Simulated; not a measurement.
A run of the program is set up as follows.

Contents of input.yaml:

```yaml
crystal:
  lattice:
    - [2.765, -1.442, 0.0]
    - [2.765, 1.442, 0.0]
    - [-1.4867050749, 0.0, 5.7075486875]
  atoms:
    - { symbol: Cu, position: [0.517934, 0.491542, 0.507004], spin: 0.6 }
    - { symbol: Mn, position: [-0.004249, -0.003691, -0.000126], spin: 4.0 }
    - { symbol: O, position: [0.582809, 0.589979, 0.859646] }
    - { symbol: O, position: [0.409828, 0.437846, 0.149048] }
kpoints:
  mp_grid: { grid: [10, 10, 5] }
scf:
  occupations: { method: fermi_dirac, width: 0.05 }
hamiltonian:
  xc: pbesol
  pseudopotentials: { kind: all_electron, lapw: { basis_error: 0.001 } }
magnetization:
  spin_polarized: true
output:
  forces: true
  stress: true
  eigenvalues: true
  populations: true
```

Potentials or basis: all-electron LAPW, scalar-relativistic.

Launch:

```console
$ dft run input.yaml --threads 4 --pin off --max-ram 12288MiB --backend cpu --events-out ev --progress --plain --runs-dir out
```

Question: Predict the largest force.

Answer: 6.166 eV/Å.

Question: Estimate the absolute moment.

Answer: 3.84 μB per cell.

Question: Predict the band gap on the k mesh.

Answer: None (metal or under the smearing width).

Question: Estimate the Loewdin charges.

Answer: Cu +0.49; Mn +1.34; O -0.82, -0.81 e.

Stress tensor (GPa, compression positive):
```
 13.27   1.10 -14.61
  1.10  24.33  -1.95
-14.61  -1.95   5.13
```

Caveat: the cell's inner coordinates are idealised or old, which leaves forces on the atoms; semilocal functionals often make such compounds metallic where correlation or magnetic order opens a gap, which also shifts bond lengths; only a ferromagnetic start was run, and an antiferromagnetic order may lie lower in energy.

Timing: the PBEsol single point behind this (4 atoms in its input) took 2.6 min (wall time) on 4 threads of Intel Xeon 6975P-C (Granite Rapids), with a peak memory of 2.5 GiB. The host was shared with other jobs. The program was a development build.
